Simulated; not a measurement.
The system is LuNiC2.

```
Lu Ni C
1.0
     3.44770    0.00000    0.00000
     0.00000    2.22836    2.95700
     0.00000   -2.22836    2.95700
Lu Ni C
1 1 2
Direct
  0.00000 0.99823 0.99823
  0.50000 0.38891 0.38891
  0.50000 0.54479 0.85307
  0.50000 0.85307 0.54479
```

The cell is a database's computed one.

Base run:

```yaml
Program: an electronic-structure code
Functional: PBEsol
Potentials_or_basis: built-in PAW
Cutoff: "420 eV (not typed: the program's choice for these potentials)"
k_mesh: 7 × 6 × 6
Occupations: fermi-dirac, width 0.05 eV
Spin: collinear spin, ferromagnetic start
Starting_moments: "[0.0, 0.2, 0.0, 0.0] μB"
Fixed_moment: 0.2 μB
```

Its results: pressure -2.3 GPa; site moments Lu +0.03; Ni +0.08; C +0.01 μB; largest force 0.147 eV/Å.

Task: The run is repeated on the same cell with these changes: fixed moment from 0.2 μB to 2 μB; moments at the start from [0.0, 0.2, 0.0, 0.0] to [0.0, 2.0, 0.0, 0.0]. What comes out?

Result: Pressure 2.9 GPa; site moments Lu +0.20; Ni +0.79; C +0.10 μB; largest force 1.209 eV/Å.

Caveats: the total moment is fixed, so each spin has its own Fermi level; the PAW data sets come from PBE, with cores solved anew for the run's functional, which leaves a small shift of forces and pressure; the thresholds are loose for stress; forces of over 1 eV/Å show positions far from the minimum, so gaps and moduli don't describe the material at rest (some runs).

Time and hardware: of two timed runs behind this (PBEsol single point; inputs of 4 atoms), the shorter needed 5.2 s of wall time and the longer 5.6 s, on 2 threads of AMD EPYC 9R45 (Zen 5). Launch command: `dft run input.yaml --threads 2 --pin off --max-ram 5632MiB --backend cpu --events-out ev --progress --plain --runs-dir out`. The hosts were shared, so the times are rough. The program was a development build.
